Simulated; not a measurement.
## Trial inputs on CsI

The reference input for the program (plane-wave DFT with PAW):

```yaml
crystal:
  lattice:
    - [0.0, 3.905081252, 3.905081252]
    - [3.905081252, 0.0, 3.905081252]
    - [3.905081252, 3.905081252, 0.0]
  atoms:
    - { symbol: Cs, position: [0.0, 0.0, 0.0] }
    - { symbol: I, position: [0.5, 0.5, 0.5] }
basis:
  ecutwfc: 420
kpoints:
  mp_grid: { grid: [4, 4, 4] }
hamiltonian:
  xc: pbe
scf:
  occupations: { method: gaussian, width: 0.1 }
output:
  forces: true
  stress: true
  eigenvalues: true
```

Command:

```bash
dft run input.yaml --threads 1 --pin off --max-ram 1331MiB --backend cpu --events-out ev --progress --plain --runs-dir out
```

The run converges in 6 SCF iterations on 8 irreducible k-points: pressure 0.15 GPa, gap on the sampled k-points 3.91 eV.

The inputs are trials, many of them unsound on purpose. Their numbers show the effect of the settings and aren't properties of the material. Each trial's input is given as a difference from the reference's; energies are extrapolated to zero smearing where there is one, and pressure is positive in compression.

Question: Trial 1:

```diff
 hamiltonian:
-  xc: pbe
+  xc: rpbe
 scf:
-  occupations: { method: gaussian, width: 0.1 }
+  occupations: { method: gaussian, width: 0.065 }
+  mixing: { algorithm: broyden, beta: 0.061, ndim: 20 }
+  max_iter: 300
```

What happens?

Answer: The run converges in 11 SCF iterations on 8 irreducible k-points: pressure 1.02 GPa, gap on the sampled k-points 4.20 eV.

Question: Trial 2:

```diff
 hamiltonian:
-  xc: pbe
+  xc: pbesol
```

What does the program give?

Answer: The run converges in 6 SCF iterations on 8 irreducible k-points: pressure -0.56 GPa, gap on the sampled k-points 3.79 eV.

Question: Trial 3:

```diff
 kpoints:
-  mp_grid: { grid: [4, 4, 4] }
+  mp_grid: { grid: [1, 4, 5] }
 scf:
-  occupations: { method: gaussian, width: 0.1 }
+  occupations: { method: fermi_dirac, width: "3000 K" }
+  max_iter: 100
```

How does this run end?

Answer: The run converges in 6 SCF iterations on 11 irreducible k-points: energy 86.4 meV per atom above the reference, pressure 0.43 GPa. It warns that the mesh lowers the symmetry.

Question: Trial 4 (strained):

```diff
 crystal:
   lattice:
-    - [0.0, 3.905081252, 3.905081252]
-    - [3.905081252, 0.0, 3.905081252]
-    - [3.905081252, 3.905081252, 0.0]
+    - [-0.1398786828, 4.0025704454, 3.9525859239]
+    - [3.6956548941, -0.0243661987, 3.8370734398]
+    - [3.7892524066, 3.9806554737, -0.1179637112]
   atoms:
-    - { symbol: Cs, position: [0.0, 0.0, 0.0] }
+    - { symbol: Cs, position: [0.0, 0.0, 0.0], spin: 5.0 }
 kpoints:
-  mp_grid: { grid: [4, 4, 4] }
+  mp_grid: { kspacing: 1.1 }
 hamiltonian:
-  xc: pbe
+  xc: blyp
 scf:
+  lower_state_search: "off"
+  max_iter: 300
 output:
-  eigenvalues: true
+  eigenvalues: false
+  populations: true
+magnetization:
+  spin_polarized: true
```

What happens?

Answer: The run converges in 13 SCF iterations on 8 irreducible k-points: pressure 0.93 GPa, cell moment 0.00 μB. It warns that the starting moments were lost.

Question: Trial 5:

```diff
 basis:
-  ecutwfc: 420
+  ecutwfc: "17 Ry"
 scf:
+  n_extra_bands: 0
+  max_iter: 54
+magnetization:
+  spin_polarized: true
+  initial_magnetization: 1.0
+  spin_locking: { lock_magnetization: hard }
```

What does the program give?

Answer: The program refuses the input:

```text
Error: inconsistent input (scf.n_extra_bands, scf.occupations.method, magnetization.spin_locking.lock_magnetization): n_bands = 14 leaves no empty band above the 14 bands that the fuller spin channel occupies (lock_magnetization: hard holds 13.5 of the deck's 26 electrons in it) …
```

Next try, with these keys changed back:

```diff
 scf:
-  n_extra_bands: 0
```

The run converges in 9 SCF iterations on 8 irreducible k-points: energy 2.37 eV per atom above the reference, pressure 0.87 GPa (unreliable at so low a cutoff), cell moment 1.00 μB. It warns that the cutoff lies under the recommended one, 420 eV for these potentials; that the SCF threshold is loose for the stress.

Question: Trial 6:

```diff
 basis:
-  ecutwfc: 420
+  ecutwfc: "25 Ry"
 kpoints:
-  mp_grid: { grid: [4, 4, 4] }
+  mp_grid: { grid: [2, 2, 2] }
 hamiltonian:
-  xc: pbe
+  xc: lda
+  dispersion: d3bj
```

What happens?

Answer: The run converges in 6 SCF iterations on 3 irreducible k-points: pressure -1.60 GPa, gap on the sampled k-points 3.51 eV. It warns that the cutoff lies under the recommended one, 420 eV for these potentials; that the dispersion damping is borrowed from another functional.

Wall time of the runs with 2 atoms in the input, where recorded: LDA+D3(BJ) single point, 1.8 s; PBE single point (3 runs), 3.5 to 3.8 s each; PBEsol single point, 3.6 s; RPBE single point, 4.3 s; BLYP single point, 11 s. They ran on one thread (processor not recorded). This isn't a like-for-like benchmark. The program was a development build.
